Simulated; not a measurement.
# CdO: properties at the relaxed cell

This session takes CdO and sets out to relax it again with other functionals.

Method: DFT PBE, scalar-relativistic, plane waves, PAW.

2 further runs of the same task are left out: 2 set aside as unsound or not needed.

## Step 1: Starting point

Symmetry: Fm-3m, No. 225, cubic system. The conventional cell has a = 4.768 Å, b = 4.768 Å, c = 4.768 Å, α = 90.00°, β = 90.00°, γ = 90.00°. Cd (site symmetry m-3m) has 6 O at 2.38 Å as nearest neighbours. Around O (site symmetry m-3m) lie 6 Cd at 2.38 Å.

As a file:

```
CELL_PARAMETERS angstrom
0.00000 2.38384 2.38384
2.38384 0.00000 2.38384
2.38384 2.38384 0.00000
ATOMIC_POSITIONS crystal
Cd 0.00000 0.00000 0.00000
O 0.50000 0.50000 0.50000
```

It is the result of an earlier relaxation at this level (volume 13.55 Å³/atom; gap on the mesh: none (metal)).

## Step 2: The cell under PBEsol

File input.yaml:

```yaml
crystal:
  lattice:
    - [0.0, 2.3838375406, 2.3838375406]
    - [2.3838375406, 0.0, 2.3838375406]
    - [2.3838375406, 2.3838375406, 0.0]
  atoms:
    - { symbol: Cd, position: [0.0, 0.0, 0.0] }
    - { symbol: O, position: [0.5, 0.5, 0.5] }
basis:
  ecutwfc: 420
kpoints:
  mp_grid: { grid: [16, 16, 16] }
hamiltonian:
  xc: pbesol
scf:
  occupations: { method: gaussian, width: 0.1 }
output:
  forces: true
  stress: true
  eigenvalues: true
  write_density: true
  write_potential: true
  elf: true
  volumetric_format: npy
relax:
  adjacent_minimum: "off"
  f_tol: 0.005
  max_steps: 50
  cell: { stress_tol: 0.05 }
```

Started as:

```bash
$ dft run input.yaml --threads 1 --pin off --max-ram 2560MiB --backend cpu --events-out ev --progress --plain --runs-dir out
```

What it wrote:

```text
Warning: RAYON_NUM_THREADS=1 ignored (pool sized by the plan → 1); use --threads N
Engine: dft, aarch64-unknown-linux-gnu
Pseudopotentials: kind: paw
Pseudopotential: Cd, paw, valence charge 20, recommended cutoff 420 eV (normal), Cd.paw
Pseudopotential: O, paw, valence charge 6, recommended cutoff 420 eV (normal), O.paw
Functional definition: PBEsol
  exchange = pbesol_x
  correlation = pbesol_c
Crystal: 2 atoms, lattice volume = 27.093 Å³
Basis set: ecut = 420 eV, 531 PW (Γ), exchange–correlation on 48×48×48 points (8 copies of the dense FFT grid, shifted against one another)
Bands: 17, of which v1, the nominal top of the filled ones, is band 13 counted from 1 (12 counted from 0)
Symmetry: 48 space group operations
Space group: Fm-3m (ITA 225), of the structure as read, at distance tolerance 3.0e-5 Å
k-points: 145 of 4096
Non-local potential: Cd, projectors of the file, l = 0: 3, l = 1: 2, l = 2: 2, l = 3: 1
Non-local potential: O, projectors of the file, l = 0: 2, l = 1: 2, l = 2: 1
PAW form: soft (Blöchl's): semilocal exchange-correlation on the pseudo side does not see the compensation charge
PAW frozen core: Cd, regenerated for the run's functional, and the local potential with it (the file was generated under x = pbe(κ = 0.804, μ = 0.2195149727645171), c = pbe(β = 0.06672455060314922))
PAW frozen core: O, regenerated for the run's functional, and the local potential with it (the file was generated under x = pbe(κ = 0.804, μ = 0.2195149727645171), c = pbe(β = 0.06672455060314922))
PAW one-centre angular grid: Cd, 590 points (default); XC on 64 Gauss nodes
PAW one-centre angular grid: O, 110 points (default); XC on 64 Gauss nodes
Initial density: superposition of atomic densities (neutral atoms: chi_scale 0, normalization atom), corrected by the library's trained network
Initial wavefunctions: pseudopotential atomic-orbital guess
Functional: x = pbesol(κ = 0.804, μ = 0.12345679012345678), c = pbesol(β = 0.046)
SCF iter   1: F=—  HF=-8744.473868 eV  |F-HF|=—  |Δ(HF+E_count)|=         —  Δρ=1.67e-2  dr2=6.52e-2  ethr=1.77e-3  ⟨swp⟩=4.8  Hψ=10687  notcnv=0
preconditioner: auto → Kerker (q_TF=auto, 2.710 Å⁻¹)  [metal: Δε(μ)=0.062 eV  Ē_g=14.911 eV  σ=0.100 eV  W_gap=0.31  n_scr=14 (ndim 8)  ℏωp=30.3 eV  f_vac=0.003  D(μ)=0.17/eV (n_scr^D=0)]
SCF iter   2: F=—  HF=-8744.461745 eV  |F-HF|=—  |Δ(HF+E_count)|=   1.21e-2  Δρ=7.92e-3  dr2=1.74e-2  ethr=2.51e-4  ⟨swp⟩=1.8  Hψ=3762  notcnv=0
preconditioner: auto → none  [insulator: Δε(μ)=0.108 eV  Ē_g=14.945 eV  σ=0.100 eV  W_gap=0.55  n_scr=14 (ndim 8)  ℏωp=30.3 eV  f_vac=0.003  D(μ)=0.16/eV (n_scr^D=0)  ε∞_Penn≈5.1]
SCF iter   3: F=—  HF=-8744.457728 eV  |F-HF|=—  |Δ(HF+E_count)|=   4.02e-3  Δρ=1.16e-3  dr2=2.56e-4  ethr=6.70e-5  ⟨swp⟩=2.0  Hψ=2989  notcnv=0
SCF iter   4: F=—  HF=-8744.457682 eV  |F-HF|=—  |Δ(HF+E_count)|=   4.52e-5  Δρ=5.97e-4  dr2=6.73e-5  ethr=9.86e-7  ⟨swp⟩=2.0  Hψ=4255  notcnv=0
SCF iter   5: F=—  HF=-8744.457647 eV  |F-HF|=—  |Δ(HF+E_count)|=   3.56e-5  Δρ=4.22e-5  dr2=2.81e-7  ethr=2.59e-7  ⟨swp⟩=2.5  Hψ=4387  notcnv=0
SCF iter   6: F=-8744.457647 eV  HF=-8744.457647 eV  |F-HF|=2.71e-9  |Δ(HF+E_count)|=   6.92e-8  Δρ=6.91e-6  dr2=5.96e-9  ethr=3.85e-10  ⟨swp⟩=8.1  Hψ=15229  notcnv=0
SCF 1 converged in 6 iterations: F = -8744.457647 eV  dr2 = 5.96e-9
relax step   1: F+E_penalty+E_count = -8744.45764661 eV  Δ(F+E_penalty+E_count) = +0.000e0 eV  max|allowed force component| = 1.502e-29 eV/Å  Δτ_max = 0.0000 Å  P = -6.326 GPa  Ω = 27.093 Å³  (6 SCF iters, dr2 threshold 1.00e-7 eV, accepted)
Crystal: 2 atoms, lattice volume = 25.464 Å³
Initial density: handed on by an earlier stage of this run
Initial wavefunctions: those handed on with the density
iter 1 solved again at ethr=1.41e-5 eV; its pass at ethr=3.10e-3 eV (dr2=3.67e-3 eV) is discarded
SCF iter   1: F=—  HF=-8744.487548 eV  |F-HF|=—  |Δ(HF+E_count)|=         —  Δρ=4.11e-3  dr2=3.60e-3  ethr=1.41e-5  ⟨swp⟩=1.0  Hψ=14060  notcnv=0
preconditioner: auto → none  [insulator: Δε(μ)=0.169 eV  Ē_g=15.474 eV  σ=0.100 eV  W_gap=0.56  n_scr=14 (ndim 8)  ℏωp=31.2 eV  f_vac=0.000  D(μ)=0.11/eV (n_scr^D=0)  ε∞_Penn≈5.1]
SCF iter   2: F=—  HF=-8744.486563 eV  |F-HF|=—  |Δ(HF+E_count)|=   9.85e-4  Δρ=2.04e-3  dr2=5.27e-4  ethr=1.38e-5  ⟨swp⟩=2.5  Hψ=4192  notcnv=0
SCF iter   3: F=—  HF=-8744.486476 eV  |F-HF|=—  |Δ(HF+E_count)|=   8.71e-5  Δρ=5.31e-4  dr2=5.92e-5  ethr=2.03e-6  ⟨swp⟩=2.8  Hψ=4366  notcnv=0
SCF iter   4: F=—  HF=-8744.486467 eV  |F-HF|=—  |Δ(HF+E_count)|=   8.71e-6  Δρ=8.98e-5  dr2=1.35e-6  ethr=2.28e-7  ⟨swp⟩=2.2  Hψ=3649  notcnv=0
iter 5 did not close the SCF: its close was put off for the readings that it lacked (scf_convergence_deferred on its scf_iter line)
SCF iter   5: F=-8744.486467 eV  HF=-8744.486467 eV  |F-HF|=6.02e-9  |Δ(HF+E_count)|=   1.08e-7  Δρ=8.19e-6  dr2=1.16e-8  ethr=5.20e-9  ⟨swp⟩=1.2  Hψ=2755  notcnv=0
SCF iter   6: F=-8744.486467 eV  HF=-8744.486467 eV  |F-HF|=2.18e-11  |Δ(HF+E_count)|=   4.24e-9  Δρ=8.05e-7  dr2=9.08e-11  ethr=4.47e-11  ⟨swp⟩=4.1  Hψ=11895  notcnv=0
SCF 2 converged in 6 iterations: F = -8744.486467 eV  dr2 = 9.08e-11
relax step   2: F+E_penalty+E_count = -8744.48646739 eV  Δ(F+E_penalty+E_count) = -2.882e-2 eV  max|allowed force component| = 7.133e-30 eV/Å  Δτ_max = 0.0000 Å  P = +2.185 GPa  Ω = 25.464 Å³  energy of the carried Pulay correction = +5.284e-3 eV  (6 SCF iters, dr2 threshold 2.00e-7 eV, accepted)
Crystal: 2 atoms, lattice volume = 25.864 Å³
iter 1 solved again at ethr=1.09e-6 eV; its pass at ethr=3.10e-3 eV (dr2=2.83e-4 eV) is discarded
SCF iter   1: F=—  HF=-8744.487674 eV  |F-HF|=—  |Δ(HF+E_count)|=         —  Δρ=1.11e-3  dr2=2.64e-4  ethr=1.09e-6  ⟨swp⟩=1.4  Hψ=14084  notcnv=0
preconditioner: auto → none  [insulator: Δε(μ)=0.172 eV  Ē_g=15.316 eV  σ=0.100 eV  W_gap=0.71  n_scr=14 (ndim 8)  ℏωp=31.0 eV  f_vac=0.000  D(μ)=0.12/eV (n_scr^D=0)  ε∞_Penn≈5.1]
SCF iter   2: F=—  HF=-8744.487614 eV  |F-HF|=—  |Δ(HF+E_count)|=   5.96e-5  Δρ=5.34e-4  dr2=4.45e-5  ethr=1.02e-6  ⟨swp⟩=2.1  Hψ=3314  notcnv=0
SCF iter   3: F=—  HF=-8744.487597 eV  |F-HF|=—  |Δ(HF+E_count)|=   1.72e-5  Δρ=1.16e-4  dr2=3.70e-6  ethr=1.71e-7  ⟨swp⟩=2.9  Hψ=4187  notcnv=0
iter 4 did not close the SCF: its close was put off for the readings that it lacked (scf_convergence_deferred on its scf_iter line)
SCF iter   4: F=-8744.487596 eV  HF=-8744.487596 eV  |F-HF|=1.18e-9  |Δ(HF+E_count)|=   4.54e-7  Δρ=2.40e-5  dr2=9.42e-8  ethr=1.42e-8  ⟨swp⟩=2.5  Hψ=3976  notcnv=0
iter 5 did not close the SCF: its close was put off for the readings that it lacked (scf_convergence_deferred on its scf_iter line)
SCF iter   5: F=-8744.487596 eV  HF=-8744.487596 eV  |F-HF|=9.82e-11  |Δ(HF+E_count)|=   1.02e-8  Δρ=2.15e-6  dr2=3.58e-10  ethr=3.62e-10  ⟨swp⟩=1.4  Hψ=2675  notcnv=0
SCF iter   6: F=-8744.487596 eV  HF=-8744.487596 eV  |F-HF|=0.00e0  |Δ(HF+E_count)|=  2.00e-10  Δρ=1.54e-7  dr2=1.59e-12  ethr=1.38e-12  ⟨swp⟩=3.5  Hψ=10726  notcnv=0
SCF 3 converged in 6 iterations: F = -8744.487596 eV  dr2 = 1.59e-12
relax step   3: F+E_penalty+E_count = -8744.48759637 eV  Δ(F+E_penalty+E_count) = -1.129e-3 eV  max|allowed force component| = 8.316e-30 eV/Å  Δτ_max = 0.0000 Å  P = -0.181 GPa  Ω = 25.864 Å³  energy of the carried Pulay correction = +3.959e-3 eV  (6 SCF iters, dr2 threshold 2.00e-7 eV, accepted)
[... 13 lines left out ...]
relax step   4: F+E_penalty+E_count = -8744.48771673 eV  Δ(F+E_penalty+E_count) = -1.204e-4 eV  max|allowed force component| = 4.832e-30 eV/Å  Δτ_max = 0.0000 Å  P = -0.005 GPa  Ω = 25.833 Å³  energy of the carried Pulay correction = +4.061e-3 eV  (6 SCF iters, accepted)
[... 10 lines left out ...]
relax step   5: F+E_penalty+E_count = -8744.48448262 eV  Δ(F+E_penalty+E_count) = +3.234e-3 eV  max|allowed force component| = 5.160e-30 eV/Å  Δτ_max = 0.0000 Å  P = -0.200 GPa  Ω = 25.833 Å³  stress off target by 2.00e-1 GPa  SCF on the basis re-selected at this cell (its energy is not comparable with the rows above)  (6 SCF iters)
[... 14 lines left out ...]
relax step   6: F+E_penalty+E_count = -8744.48461963 eV  Δ(F+E_penalty+E_count) = -1.370e-4 eV  max|allowed force component| = 5.522e-30 eV/Å  Δτ_max = 0.0000 Å  P = -0.000 GPa  Ω = 25.798 Å³  energy of the carried Pulay correction = +1.151e-4 eV  (6 SCF iters, dr2 threshold 1.00e-7 eV, accepted)
iter 1 solved again at ethr=7.22e-9 eV; its pass at ethr=3.10e-3 eV (dr2=1.88e-6 eV) is discarded
SCF iter   1: F=—  HF=-8744.484506 eV  |F-HF|=—  |Δ(HF+E_count)|=         —  Δρ=1.08e-5  dr2=4.91e-9  ethr=7.22e-9  ⟨swp⟩=3.1  Hψ=17391  notcnv=0
preconditioner: auto → none  [insulator: Δε(μ)=0.171 eV  Ē_g=15.343 eV  σ=0.100 eV  W_gap=0.69  n_scr=14 (ndim 8)  ℏωp=31.0 eV  f_vac=0.000  D(μ)=0.12/eV (n_scr^D=0)  ε∞_Penn≈5.1]
SCF iter   2: F=—  HF=-8744.484505 eV  |F-HF|=—  |Δ(HF+E_count)|=   6.02e-7  Δρ=4.77e-6  dr2=7.43e-10  ethr=1.89e-11  ⟨swp⟩=2.0  Hψ=3772  notcnv=0
SCF iter   3: F=—  HF=-8744.484505 eV  |F-HF|=—  |Δ(HF+E_count)|=   1.11e-9  Δρ=9.21e-7  dr2=6.48e-11  ethr=2.86e-12  ⟨swp⟩=2.0  Hψ=3772  notcnv=0
iter 4 did not close the SCF: its close was put off for the readings that it lacked (scf_convergence_deferred on its scf_iter line)
SCF iter   4: F=-8744.484505 eV  HF=-8744.484505 eV  |F-HF|=5.46e-12  |Δ(HF+E_count)|=  2.36e-11  Δρ=2.56e-7  dr2=7.51e-12  ethr=1.00e-12  ⟨swp⟩=2.0  Hψ=3194  notcnv=0
iter 5 did not close the SCF: its close was put off for the readings that it lacked (scf_convergence_deferred on its scf_iter line)
SCF iter   5: F=-8744.484505 eV  HF=-8744.484505 eV  |F-HF|=1.82e-12  |Δ(HF+E_count)|=    0.00e0  Δρ=4.18e-8  dr2=1.36e-13  ethr=1.00e-12  ⟨swp⟩=1.0  Hψ=2465  notcnv=0
iter 6 did not close the SCF: its close was put off for the readings that it lacked (scf_convergence_deferred on its scf_iter line)
SCF iter   6: F=-8744.484505 eV  HF=-8744.484505 eV  |F-HF|=1.82e-12  |Δ(HF+E_count)|=  1.82e-12  Δρ=5.31e-9  dr2=3.73e-15  ethr=1.00e-12  ⟨swp⟩=1.0  Hψ=2465  notcnv=0
iter 7 did not close the SCF: its close was put off for the readings that it lacked (scf_convergence_deferred on its scf_iter line)
SCF iter   7: F=-8744.484505 eV  HF=-8744.484505 eV  |F-HF|=5.46e-12  |Δ(HF+E_count)|=    0.00e0  Δρ=1.07e-9  dr2=1.28e-16  ethr=1.00e-12  ⟨swp⟩=1.0  Hψ=2465  notcnv=0
SCF iter   8: F=-8744.484505 eV  HF=-8744.484505 eV  |F-HF|=5.46e-12  |Δ(HF+E_count)|=  3.64e-12  Δρ=2.46e-10  dr2=8.17e-18  ethr=1.00e-12  ⟨swp⟩=1.3  Hψ=5547  notcnv=0
SCF 7 converged in 8 iterations: F = -8744.484505 eV  dr2 = 8.17e-18
relax step   7: F+E_penalty+E_count = -8744.48450523 eV  Δ(F+E_penalty+E_count) = +1.144e-4 eV  max|allowed force component| = 1.739e-29 eV/Å  Δτ_max = 0.0000 Å  P = -0.004 GPa  Ω = 25.798 Å³  stress off target by 3.57e-3 GPa  SCF on the basis re-selected at this cell (its energy is not comparable with the rows above)  (8 SCF iters)
basis re-selected at this cell: Δ(F+E_penalty+E_count) = +1.144e-4 eV, ΔP = -0.004 GPa vs the last step (what re-selecting the basis moved, of the pressure what is left beyond the Pulay correction that the steps carried, after the strain that the cell walked since its last selection, with what the two solves' SCF thresholds leave and, on support functions, any second-order correction that the steps lacked; it is no measure of the basis error at this ecutwfc). This SCF's stress stands 3.57e-3 GPa from its target on what of the cell is left free (relax.cell.stress_tol is 5.00e-2 GPa) and its largest allowed force component is 1.74e-29 eV/Å (relax.f_tol is 5.00e-3 eV/Å): within both
SCF converged after 8 iterations
Free energy (F): -8744.484505 eV
Harris-Foulkes:  -8744.484505 eV  (|F-HF|=5.46e-12)
Internal energy: -8744.483908 eV  (E = F + TS)
E sigma→0 (E₀):  -8744.484207 eV
Entropy (-TS):   -0.000597 eV (-0.299 meV/atom)
Fermi energy:    12.724708 eV
--- Per-component energies (eV) ---
  E_band       = -352.096596
  E_kinetic    = 678.915627
  E_local      = -3024.642354  (includes V_loc(G=0)·N_el)
  E_nonlocal   = 87.237686
  E_hartree    = 1399.206555
  E_xc         = -247.835810
  E_vxc        = -313.943411  (∫ρ·V_xc dr)
  E_paw        = -4167.815932  (= ΣΔE_a)
  E_vpaw       = -578.079622  (= ΣTr[D̂ρ^β])
  E_aug_tail   = 0.002368  (compensation charges beyond the density's cutoff)
  E_ewald      = -3469.929295
  E_core_change = 0.377248  (= ΣΔE_core)
  E_smearing   = -0.000597  (= −TS)
  E_closure    = -0.000000  (closes the sum)
  Σ components = -8744.484505   (vs F -8744.484505, Δ=0.00e0)
--- Forces (eV/Å), atoms counted from 1 ---
  atom   1  Cd    -0.00000000    -0.00000000    -0.00000000
  atom   2  O      0.00000000     0.00000000    -0.00000000
  max |Σ_I F_I| component: 3.04e-29 eV/Å
--- Stress (GPa, compression-positive) ---
       -0.003574       0.000000      -0.000000
        0.000000      -0.003574       0.000000
       -0.000000      -0.000000      -0.003574
  P = ⅓ Tr σ = -0.0036 GPa (-0.036 kbar)
--- Band table (eV; the first three rows and the last of 145) ---
  k-point 0: bands = ["-87.6126", "-48.7316", "-48.7316", "-48.7316", "-4.7091", "5.9817", "5.9817", "5.9817", "6.2880", "6.2880", "11.2334", "11.2334", "11.2334", "12.1454", "26.9518", "29.5748", "29.5748"]
  k-point 1: bands = ["-87.6126", "-48.7322", "-48.7317", "-48.7317", "-4.6807", "5.9654", "5.9912", "5.9912", "6.2559", "6.2559", "10.7522", "11.2927", "11.2927", "12.6839", "26.5610", "29.0148", "29.2090"]
  k-point 2: bands = ["-87.6125", "-48.7341", "-48.7319", "-48.7319", "-4.5987", "5.9100", "5.9912", "5.9912", "6.1966", "6.1966", "10.0822", "11.4577", "11.4577", "13.5305", "25.4537", "28.3716", "28.3716"]
  k-point 144: bands = ["-87.6112", "-48.7432", "-48.7432", "-48.7386", "-3.9293", "5.7600", "5.8325", "5.8325", "6.6983", "6.9066", "9.5855", "9.5855", "10.7352", "18.6153", "21.4537", "21.4537", "23.3104"]
--- Relaxed structure (5 steps of the walk, 5 accepted, 2 SCFs on fresh bases) ---
  F+E_penalty+E_count = -8744.48450523 eV   max|allowed force component| = 1.739e-29 eV/Å   (the final SCF, on the basis selected at the relaxed cell)
  cell:  # Å, volume = 25.7975 Å³
    - [6.2418307402970984e-34, 2.3452144638292416, 2.3452144638292416]
    - [2.345214463829241, 5.0953720328955875e-34, 2.3452144638292416]
    - [2.345214463829241, 2.3452144638292416, -3.4393761222045233e-34]
  atoms:
    - { symbol: Cd, position: [8.836532862673612e-36, -7.363777385561695e-36, -2.0828970319127008e-35] }
    - { symbol: O, position: [0.5, 0.5, 0.5] }
```

Run time: 29 s. Hardware: 1 thread of Arm Neoverse V1, shared host; peak memory 0.35 GiB.

The steps of the relaxation:

```
step  energy from step 1 (eV/cell)  largest force component (eV/Å)  pressure (GPa)  volume (Å³)
   1                        0.0000                          0.0000           -6.33        27.09
   2                       -0.0288                          0.0000            2.19        25.46
   3                       -0.0299                          0.0000           -0.18        25.86
   4                       -0.0301                          0.0000            0.00        25.83
   5                       -0.0268                          0.0000           -0.20        25.83
   6                       -0.0270                          0.0000            0.00        25.80
   7                       -0.0269                          0.0000            0.00        25.80
```

Step 1 is the start. Steps 5, 7 each repeat the geometry before them on a plane-wave basis chosen anew, so the energy can jump there without any move.

Lengths and angles in the start's conventional setting:

|  | before | after | change |
| --- | --- | --- | --- |
| a (Å) | 4.768 | 4.690 | -1.6 % |
| b (Å) | 4.768 | 4.690 | -1.6 % |
| c (Å) | 4.768 | 4.690 | -1.6 % |
| volume (Å³/atom) | 13.55 | 12.90 | -4.8 % |
| shortest distance (Å) | 2.384 | 2.345 | -1.6 % |
| space group (0.01 Å) | Fm-3m | Fm-3m | same |

Forces and stress were held to the start's 48 operations: a distortion of lower symmetry was not tested.

The maps below are laid out on this run's own conventional cell (a, b, c = 4.690, 4.690, 4.690 Å).

Density in a lattice plane of the grid's cell (edges 4.69 and 4.69 Å, at 0.000 of the third edge), which holds Cd and O.

Ten even steps from ' ' (0.10 e/Å³) to '@' (26.59 e/Å³):
```
##**==..            ..::::::..            ..==**
==--::                ......                ::--
....                                          ..
                                                
                                                
                                                
                      ......                    
....                ::--==--::                ..
::::..            ..==**##**==..            ..::
::::..            ::++%%@@%%++::            ..::
::::..            ..==**##**==..            ..::
....                ::--==--::                ..
                      ......                    
                                                
                                                
                                                
....                                          ..
==--::                ......                ::--
##**==..            ..::::::..            ..==**
@@%%++::            ..::::::..            ::++%%
```
Columns run along the first of these edges and rows up along the second, over one cell in 24 and 20 even steps from the bottom left corner. Atoms in the plane (fractional): Cd at (0.00, 0.00), Cd at (0.50, 0.50), O at (0.00, 0.50), O at (0.50, 0.00).

ELF in the same plane.

Values, 12 rows by 12 columns:
```
0.69 0.55 0.31 0.11 0.63 0.82 0.73 0.81 0.63 0.11 0.31 0.55
0.38 0.31 0.15 0.09 0.33 0.63 0.72 0.63 0.33 0.09 0.16 0.31
0.11 0.11 0.09 0.07 0.09 0.11 0.11 0.11 0.09 0.07 0.09 0.11
0.72 0.63 0.33 0.09 0.15 0.31 0.38 0.31 0.16 0.09 0.33 0.63
0.73 0.82 0.63 0.11 0.31 0.55 0.69 0.55 0.31 0.11 0.63 0.81
0.26 0.73 0.72 0.11 0.38 0.69 0.92 0.69 0.38 0.11 0.72 0.73
0.73 0.81 0.63 0.11 0.31 0.55 0.69 0.55 0.31 0.11 0.63 0.82
0.72 0.63 0.33 0.09 0.16 0.31 0.38 0.31 0.15 0.09 0.33 0.63
0.11 0.11 0.09 0.07 0.09 0.11 0.11 0.11 0.09 0.07 0.09 0.11
0.38 0.31 0.16 0.09 0.33 0.63 0.72 0.63 0.33 0.09 0.15 0.31
0.69 0.55 0.31 0.11 0.63 0.81 0.73 0.82 0.63 0.11 0.31 0.55
0.92 0.69 0.38 0.11 0.72 0.73 0.26 0.73 0.72 0.11 0.38 0.69
```
Columns run along the first of these edges and rows up along the second, over one cell in 12 and 12 even steps from the bottom left corner. Atoms in the plane (fractional): Cd at (0.00, 0.00), Cd at (0.50, 0.50), O at (0.00, 0.50), O at (0.50, 0.00).

Both are smooth fields of the valence electrons: close to the nuclei they are not physical.

The highest ELF values outside the cores: 0.82 in the shell around O, 0.6 Å from O.

[end of part 1 of 2]
